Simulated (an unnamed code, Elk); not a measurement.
## Where the states of ZrAg lie

```xyz
4
Lattice="3.4680 0.0000 0.0000 0.0000 3.4680 0.0000 0.0000 0.0000 6.6030" Properties=species:S:1:pos:R:3 pbc="T T T"
Zr    0.0000    1.7340    4.2589
Zr    1.7340    0.0000    2.3441
Ag    0.0000    1.7340    0.6933
Ag    1.7340    0.0000    5.9097
```

The cell is COD entry 1509569, as deposited and not checked against the literature; nothing was relaxed.

Theory: Elk 11.2.3 with local patches, DFT, PBE, all-electron APW+lo, Dirac cores, scalar-relativistic bands.

The runs use a Γ-centred 10×10×5 k mesh, Fermi–Dirac smearing of 0.0544 eV, R·Kmax = 8 on the mean sphere radius, lmax = 10, no spin polarisation; the unnamed code's LAPW agrees with Elk's plain run of this crystal in finding no gap (where the two part, Elk's levels and gaps are left out).

States per eV and cell, averaged over 0.4 eV, from -7.4 to 6.6 eV, with energies (bin centres) from the Fermi level; empty bins are left out. The partial columns, the largest 5 alone, are parts inside the muffin-tin spheres by angular momentum, or the part between the spheres (interstitial), summed over atoms of an element.

| E (eV) | total | Ag d | Zr d | interstitial | Ag p | Ag s |
| --- | --- | --- | --- | --- | --- | --- |
| -7.4 | 0.01 | 0.00 | 0.00 | 0.00 | 0.00 | 0.00 |
| -7.0 | 0.17 | 0.01 | 0.00 | 0.09 | 0.00 | 0.06 |
| -6.6 | 0.86 | 0.31 | 0.01 | 0.33 | 0.01 | 0.17 |
| -6.2 | 6.54 | 4.67 | 0.08 | 1.32 | 0.05 | 0.34 |
| -5.8 | 10.93 | 8.64 | 0.14 | 1.69 | 0.08 | 0.29 |
| -5.4 | 8.17 | 6.52 | 0.14 | 1.20 | 0.07 | 0.14 |
| -5.0 | 7.90 | 6.19 | 0.16 | 1.22 | 0.07 | 0.14 |
| -4.7 | 8.00 | 6.83 | 0.10 | 0.87 | 0.06 | 0.05 |
| -4.3 | 9.24 | 8.11 | 0.10 | 0.82 | 0.07 | 0.05 |
| -3.9 | 3.09 | 2.45 | 0.05 | 0.41 | 0.04 | 0.08 |
| -3.5 | 1.11 | 0.43 | 0.06 | 0.39 | 0.05 | 0.11 |
| -3.1 | 1.18 | 0.32 | 0.10 | 0.50 | 0.06 | 0.12 |
| -2.7 | 1.48 | 0.30 | 0.19 | 0.66 | 0.09 | 0.14 |
| -2.3 | 2.12 | 0.31 | 0.42 | 0.96 | 0.11 | 0.19 |
| -2.0 | 1.92 | 0.24 | 0.46 | 0.87 | 0.09 | 0.15 |
| -1.6 | 3.51 | 0.32 | 1.07 | 1.60 | 0.18 | 0.14 |
| -1.2 | 4.60 | 0.32 | 1.62 | 2.12 | 0.17 | 0.11 |
| -0.8 | 3.08 | 0.14 | 1.21 | 1.41 | 0.09 | 0.06 |
| -0.4 | 2.50 | 0.10 | 0.91 | 1.15 | 0.18 | 0.04 |
| 0.0 | 2.52 | 0.12 | 0.86 | 1.15 | 0.23 | 0.04 |
| 0.4 | 2.02 | 0.10 | 0.80 | 0.84 | 0.17 | 0.03 |
| 0.7 | 3.60 | 0.20 | 2.02 | 1.18 | 0.11 | 0.02 |
| 1.1 | 5.02 | 0.32 | 2.89 | 1.57 | 0.10 | 0.03 |
| 1.5 | 4.61 | 0.37 | 2.44 | 1.46 | 0.15 | 0.06 |
| 1.9 | 5.03 | 0.42 | 2.55 | 1.58 | 0.21 | 0.10 |
| 2.3 | 3.44 | 0.30 | 1.71 | 1.08 | 0.18 | 0.05 |
| 2.7 | 1.21 | 0.09 | 0.60 | 0.38 | 0.07 | 0.01 |
| 3.1 | 1.38 | 0.05 | 0.81 | 0.38 | 0.08 | 0.02 |
| 3.4 | 2.37 | 0.07 | 1.57 | 0.56 | 0.09 | 0.03 |
| 3.8 | 3.46 | 0.09 | 2.42 | 0.74 | 0.10 | 0.04 |
| 4.2 | 3.64 | 0.08 | 2.57 | 0.75 | 0.09 | 0.06 |
| 4.6 | 2.84 | 0.08 | 1.78 | 0.68 | 0.12 | 0.09 |
| 5.0 | 2.45 | 0.10 | 1.27 | 0.68 | 0.14 | 0.14 |
| 5.4 | 2.09 | 0.10 | 0.98 | 0.60 | 0.12 | 0.18 |
| 5.8 | 1.17 | 0.06 | 0.49 | 0.37 | 0.09 | 0.09 |
| 6.1 | 0.57 | 0.03 | 0.20 | 0.21 | 0.07 | 0.03 |
| 6.5 | 0.69 | 0.03 | 0.23 | 0.25 | 0.09 | 0.05 |

Problem. Which of the resolved shells contributes most within 0.3 eV of the Fermi level?

Solution. Zr d, with 35 % of all states there; Ag p follows with 9 %.

Problem. Where is the centre of the filled Ag d states between -15 eV and the top of the filled states?

Solution. -4.95 eV from the Fermi level.

Wall time with 4 atoms in the input: unnamed code, 65 s, on one thread (processor not recorded). Time covers all that its run computed. The unnamed code was a development build.
